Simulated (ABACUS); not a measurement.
The system is YN.

```xyz
2
Lattice="0.0000 2.4385 2.4385 2.4385 0.0000 2.4385 2.4385 2.4385 0.0000" Properties=species:S:1:pos:R:3 pbc="T T T"
Y     0.0000    0.0000    0.0000
N     2.4385    2.4385    2.4385
```

```yaml
Program: ABACUS 3.10.1
Task: single point
Functional: PBE
Potentials_or_basis: PseudoDojo NC SR 0.4.1 PBE standard
Cutoff: 1361 eV
Density_cutoff: 5442 eV
Basis: DZP LCAO (the cutoffs set its grid)
k_mesh: 9 × 9 × 9
Occupations: fermi-dirac, width 0.05 eV
Spin: no spin polarisation
```

On this cell: pressure 3.4 GPa; largest force zero by symmetry; band gap on the k mesh 0.23 eV, indirect (least direct gap 0.63 eV).

The same run follows on a disturbed copy (atoms moved at random, drawn with an rms of 0.05 Å):

```xyz
2
Lattice="0.0000 2.4385 2.4385 2.4385 0.0000 2.4385 2.4385 2.4385 0.0000" Properties=species:S:1:pos:R:3 pbc="T T T"
Y    -0.0001    0.0723   -0.0143
N     2.4711    2.4349    2.4272
```

What changes?

The energy moves by +3.0 meV/atom; pressure 3.6 GPa; largest force 0.176 eV/Å; band gap on the k mesh 0.33 eV, indirect (least direct gap 0.69 eV).

Forces in eV/Å, atoms in the order of the input:
```
Y    0.058 -0.167  0.005
N   -0.058  0.167 -0.005
```

Stress tensor (GPa, compression positive):
```
3.31 0.08 0.00
0.08 4.34 0.01
0.00 0.01 3.07
```

Caveats: the atomic orbitals were generated for these runs and aren't a published set; an odd mesh through Γ misses points on the zone boundary, where band edges often lie; the basis of atomic orbitals isn't converged, which shifts pressures, moduli and gaps.

Time and hardware: of two timed runs behind this (PBE single point; inputs of 2 atoms), the shorter took 7.9 s of wall time and the longer 15 s, on 4 MPI ranks of AMD EPYC 7B13 (Zen 3). Launch command: `OMP_NUM_THREADS=1 mpirun -np 4 abacus > log`. The hosts were shared with other jobs.
